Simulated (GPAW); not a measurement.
ZrS, 2 atoms in the cell. The structure is cubic, space group Fm-3m (No. 225). Conventional cell: a = 5.250 Å, b = 5.250 Å, c = 5.250 Å, α = 90.00°, β = 90.00°, γ = 90.00°. Zr (site symmetry m-3m) has 6 S at 2.62 Å as nearest neighbours. S (site symmetry m-3m) is surrounded by 6 Zr at 2.62 Å. 

```yaml
Program: GPAW 26.7.0
Task: band structure
Functional: PBE
Potentials_or_basis: GPAW PAW data sets (gpaw-data 1.2.1)
Cutoff: 600 eV
Basis: pw
k_mesh: 7 × 7 × 7
Occupations: fermi-dirac, width 0.05 eV
Spin: spin-orbit coupling, no magnetisation
Maxiter: 150
Band_path: GXWKGLUWLK,UX
Band_points: 60
spin_axis_theta_degrees: 0
spin_axis_phi_degrees: 0
Soc_after_scf: second variation
```

Potentials or basis: GPAW PAW data sets (gpaw-data 1.2.1), pw.

Command:

```console
$ OMP_NUM_THREADS=1 python run.py
```

Hardware: 1 thread of Arm Neoverse V2 (shared host).

**Question.** Estimate the wall time of this run.

**Answer.** Wall time 28 s on 1 thread of Arm Neoverse V2, with other jobs on the host, peak memory 0.24 GiB. Counts: scf iterations 14, plane waves 1243, bands 19, k points 20.
